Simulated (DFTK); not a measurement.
# SiRu (Pm-3m) in DFTK: equation of state

How stiff is SiRu in PBE, and what volume does it want? The cell is scaled to several volumes.

Program: DFTK 0.8.2. These are calculated values, not measurements. Logs are shortened: lines on timing, memory, paths and dates and some standing lists are left out, and cuts for length are marked.

### Step 1. The crystal as given

It takes space group Pm-3m (No. 221, cubic). The conventional cell has a = 2.916 Å, b = 2.916 Å, c = 2.916 Å, α = 90.00°, β = 90.00°, γ = 90.00°. Ru (site symmetry m-3m) is surrounded by 8 Si at 2.53 Å. Around Si (site symmetry m-3m) lie 8 Ru at 2.53 Å.

The cell comes from a database or a generator and needn't be the stable form of this composition.

### Step 2. Equation of state, PBE

The input, run.jl:

```julia
using DFTK
using PseudoPotentialData
using Unitful, UnitfulAtomic
using LinearAlgebra, Printf
include("save.jl")
disable_threading()

# lattice vectors are the columns
lattice = austrip(1u"Å") * [    2.91612407            0.0            0.0;
                      0.0     2.91612407            0.0;
                      0.0            0.0     2.91612407]
symbols   = [:Ru, :Si]
positions = [[0.0, 0.0, 0.0],
             [0.5, 0.5, 0.5]]
pseudopotentials = PseudoFamily("dojo.nc.sr.pbe.v0_4_1.standard.upf")
elements = Dict(s => ElementPsp(s, pseudopotentials) for s in unique(symbols))
atoms    = [elements[s] for s in symbols]

build_model(lattice, positions; symmetries=true) =
    model_DFT(lattice, atoms, positions;
              functionals=PBE(),
              temperature=austrip(0.05u"eV"),
              smearing=Smearing.FermiDirac(),
              symmetries)
Ecut  = 42.0  # hartree
kgrid = [9, 9, 9]
tol   = 1e-6
to_GPa = ustrip(uconvert(u"GPa", 1u"hartree/bohr^3"))

results["points"] = []
for scale in [0.94, 0.96, 0.98, 1.0, 1.02, 1.04, 1.06]
    println("\n=== scale = ", scale)
    model = build_model(cbrt(scale) * lattice, positions)
    basis = PlaneWaveBasis(model; Ecut, kgrid)
    t0 = time()
    scfres = self_consistent_field(basis;
                                   tol,
                                   nbandsalg=AdaptiveBands(model; n_bands_converge=15))
    seconds = time() - t0
    @printf "SCF: %d iterations, %.1f s\n" scfres.n_iter seconds
    forces = compute_forces_cart(scfres)
    stress = compute_stresses_cart(scfres)
    @printf "V = %.5f Å^3  F = %.8f Ha  max force = %.5f eV/Å  p = %.4f GPa\n" ustrip(auconvert(u"Å^3", model.unit_cell_volume)) scfres.energies.total ustrip(auconvert(u"eV/Å", maximum(norm, forces))) (-tr(stress) / 3 * to_GPa)
    push!(results["points"], save_scf!(scfres; forces, stress, d=Dict{String,Any}("seconds" => seconds, "n_matvec" => get(scfres, :n_matvec, 0))))
end

# third-order Birch-Murnaghan fit in x = V^(-2/3)
V = [0.94, 0.96, 0.98, 1.0, 1.02, 1.04, 1.06] * abs(det(lattice))
E = [p["total"] for p in results["points"]]
x = V .^ (-2 / 3)
c = [x .^ 0 x x .^ 2 x .^ 3] \ E
Δ = c[3]^2 - 3c[2] * c[4]
if Δ > 0
    x0 = (-c[3] + sqrt(Δ)) / 3c[4]
    B0 = 4 / 9 * x0^(7 / 2) * (2c[3] + 6c[4] * x0)
    @printf "V0 = %.4f Å^3  B0 = %.2f GPa\n" ustrip(auconvert(u"Å^3", x0^(-3 / 2))) B0 * to_GPa
end
```

Potentials or basis: dojo.nc.sr.pbe.v0_4_1.standard.upf (PBE).

Started as:

```bash
> julia --threads=1 run.jl  # save.jl only writes the numbers to a file and isn't shown; printed stress counts tension as positive; times include loading and compiling
```

What it wrote:

```text
=== scale = 0.94
n     Energy            log10(ΔE)   log10(Δρ)   Diag   Δtime
---   ---------------   ---------   ---------   ----   ------
  1   -105.2526655782                   -0.60    4.7    10.3s
  2   -105.3466829890       -1.03       -1.09    2.0    5.82s
  3   -105.3529362976       -2.20       -1.80    2.5    6.93s
  4   -105.3530184417       -4.09       -2.35    1.1    5.19s
  5   -105.3530532585       -4.46       -3.03    1.8    5.77s
  6   -105.3530536306       -6.43       -3.63    2.6    6.68s
  7   -105.3530537368       -6.97       -4.10    2.2    6.41s
  8   -105.3530537464       -8.02       -5.04    2.1    6.42s
  9   -105.3530537464      -10.16       -5.21    3.1    7.60s
 10   -105.3530537465      -10.43       -5.59    1.0    5.36s
[... 57 further cycles ...]
  2   -105.3488244984       -0.95       -1.04    2.0    6.02s
  3   -105.3576878154       -2.05       -1.73    2.5    5.86s
  4   -105.3577433277       -4.26       -2.26    1.0    5.10s
  5   -105.3577670252       -4.63       -2.83    2.0    6.40s
  6   -105.3577679683       -6.03       -3.49    1.7    5.86s
  7   -105.3577680888       -6.92       -4.08    2.5    6.89s
  8   -105.3577680908       -8.69       -4.87    2.1    6.04s
  9   -105.3577680910       -9.71       -5.14    2.8    6.83s
 10   -105.3577680910      -10.47       -5.56    1.1    5.14s
 11   -105.3577680910      -11.08       -6.27    2.0    6.31s
SCF: 11 iterations, 70.9 s
V = 26.28596 Å^3  F = -105.35776809 Ha  max force = 0.00000 eV/Å  p = -8.6392 GPa
V0 = 25.3521 Å^3  B0 = 258.51 GPa
```

Run time: 19 min. Hardware: 1 thread of AMD EPYC, shared host; peak memory 1.6 GiB.

Results:

| Item | Value |
| --- | --- |
| Equilibrium volume | 12.68 Å³/atom |
| Bulk modulus | 259 GPa |
| Pressure derivative of the bulk modulus | 4.4 |

Energy against volume, from the lowest point:
| volume (Å³/atom) | energy (meV/atom) |
| --- | --- |
| 11.655 | 77.08 |
| 11.903 | 42.54 |
| 12.151 | 18.87 |
| 12.399 | 5.01 |
| 12.647 | 0.00 |
| 12.895 | 2.92 |
| 13.143 | 12.94 |

### Step 3. Single point, PBE, 11.66 Å³/atom (volume scaled by 0.94)

run.jl is that of step 2.

Potentials or basis: dojo.nc.sr.pbe.v0_4_1.standard.upf (PBE).

Started as:

```bash
> julia --threads=1 run.jl  # one pass of the loop, scale = 0.94; save.jl only writes the numbers to a file and isn't shown; printed stress counts tension as positive; times include loading and compiling
```

It took 74 s on 1 thread of AMD EPYC, shared host.

It converged, with:

| Quantity | Value |
| --- | --- |
| Free energy | -2866.8026 eV |
| Pressure | 26.0 GPa |
| Band gap on the k mesh | none (metal or under the smearing width) |

### Step 4. Single point, PBE, 11.90 Å³/atom (volume scaled by 0.96)

run.jl is that of step 3.

Started as:

```bash
> julia --threads=1 run.jl  # one pass of the loop, scale = 0.96; save.jl only writes the numbers to a file and isn't shown; printed stress counts tension as positive; times include loading and compiling
```

Wall time 69 s (1 thread of AMD EPYC, shared host).

It converged, with:

| Property | Result |
| --- | --- |
| Free energy | -2866.8717 eV |
| Pressure | 18.7 GPa |
| Band gap on the k mesh | none (metal or under the smearing width) |

### Step 5. Single point, PBE, 12.15 Å³/atom (volume scaled by 0.98)

run.jl is that of step 4.

Started as:

```bash
> julia --threads=1 run.jl  # one pass of the loop, scale = 0.98; save.jl only writes the numbers to a file and isn't shown; printed stress counts tension as positive; times include loading and compiling
```

Wall time 69 s (1 thread of AMD EPYC, shared host).

It converged, with:

| Item | Value |
| --- | --- |
| Free energy | -2866.9191 eV |
| Pressure | 12.0 GPa |
| Band gap on the k mesh | none (metal or under the smearing width) |

### Step 6. Single point, PBE, 12.40 Å³/atom

run.jl is that of step 5.

Potentials or basis: dojo.nc.sr.pbe.v0_4_1.standard.upf (PBE).

Started as:

```bash
> julia --threads=1 run.jl  # one pass of the loop, scale = 1.0; save.jl only writes the numbers to a file and isn't shown; printed stress counts tension as positive; times include loading and compiling
```

It took 69 s on 1 thread of AMD EPYC, shared host.

The run converged. Its results:

| Quantity | Value |
| --- | --- |
| Free energy | -2866.9468 eV |
| Pressure | 6.0 GPa |
| Band gap on the k mesh | none (metal or under the smearing width) |

### Step 7. Single point, PBE, 12.65 Å³/atom (volume scaled by 1.02)

run.jl is that of step 6.

Started as:

```bash
> julia --threads=1 run.jl  # one pass of the loop, scale = 1.02; save.jl only writes the numbers to a file and isn't shown; printed stress counts tension as positive; times include loading and compiling
```

Wall time 69 s (1 thread of AMD EPYC, shared host).

It converged, with:

```yaml
Free_energy: -2866.9568 eV
Pressure: 0.5 GPa
Band_gap_on_the_k_mesh: none (metal or under the smearing width)
```

### Step 8. Single point, PBE, 12.89 Å³/atom (volume scaled by 1.04)

run.jl is that of step 7.

Started as:

```bash
> julia --threads=1 run.jl  # one pass of the loop, scale = 1.04; save.jl only writes the numbers to a file and isn't shown; printed stress counts tension as positive; times include loading and compiling
```

It took 70 s on 1 thread of AMD EPYC, shared host.

Results (log left out):

```
Free energy            : -2866.9510 eV
Pressure               : -4.3 GPa
Band gap on the k mesh : none (metal or under the smearing width)
```

### Step 9. Single point, PBE, 13.14 Å³/atom (volume scaled by 1.06)

run.jl is that of step 8.

Potentials or basis: dojo.nc.sr.pbe.v0_4_1.standard.upf (PBE).

Started as:

```bash
> julia --threads=1 run.jl  # one pass of the loop, scale = 1.06; save.jl only writes the numbers to a file and isn't shown; printed stress counts tension as positive; times include loading and compiling
```

Wall time 71 s (1 thread of AMD EPYC, shared host).

It converged, with:

```
Free energy            : -2866.9309 eV
Pressure               : -8.6 GPa
Band gap on the k mesh : none (metal or under the smearing width)
```
